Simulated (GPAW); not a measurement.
The system is Al.

```xyz
1
Lattice="0.0000 2.0248 2.0248 2.0248 0.0000 2.0248 2.0248 2.0248 0.0000" Properties=species:S:1:pos:R:3 pbc="T T T"
Al    0.0000    0.0000    0.0000
```

| Property | Result |
| --- | --- |
| Program | GPAW 26.7.0 |
| Task | relaxation of cell and atoms |
| Functional | PBEsol |
| Dispersion | D3(BJ) |
| Potentials or basis | PAW data sets generated in the run's folder for this functional |
| Cutoff | 600 eV |
| Basis | pw |
| k mesh | 11 × 11 × 11 |
| Occupations | fermi-dirac, width 0.05 eV |
| Spin | no spin polarisation |

At the start: pressure -4.9 GPa; volume 16.60 Å³/atom.

Problem. How do energy, volume and symmetry change on relaxing?

Solution. Over 4 steps the energy falls by 15.8 meV/atom and the volume is 15.63 Å³/atom (-5.9 %); space group Fm-3m (No. 225, to 0.05 Å).

The path:
```csv
step,energy change (eV),largest force (eV/Å),pressure (GPa),volume (Å³)
1,0.0000,0.0000,-4.88,16.60
2,-0.0091,0.0000,-3.29,16.25
3,-0.0157,0.0000,0.27,15.58
4,-0.0158,0.0000,-0.01,15.63
```

Final structure:
```
Al
1.0
     0.00000    1.98431    1.98431
     1.98431    0.00000    1.98431
     1.98431    1.98431    0.00000
Al
1
Direct
  0.00000 0.00000 0.00000
```

The cell as given is a measured one (16.60 Å³/atom); PBEsol+D3(BJ) puts the equilibrium volume -5.9 % from it, thermal expansion not counted.

Caveat: the real-space grid changes only in steps as the cell moves; pairwise dispersion overbinds metals, which lowers pressure and volume.

A run of the PBEsol+D3(BJ) cell relaxation behind this took 22 s on one thread of Arm Neoverse V1. The host was shared with other jobs, which can slow a run.
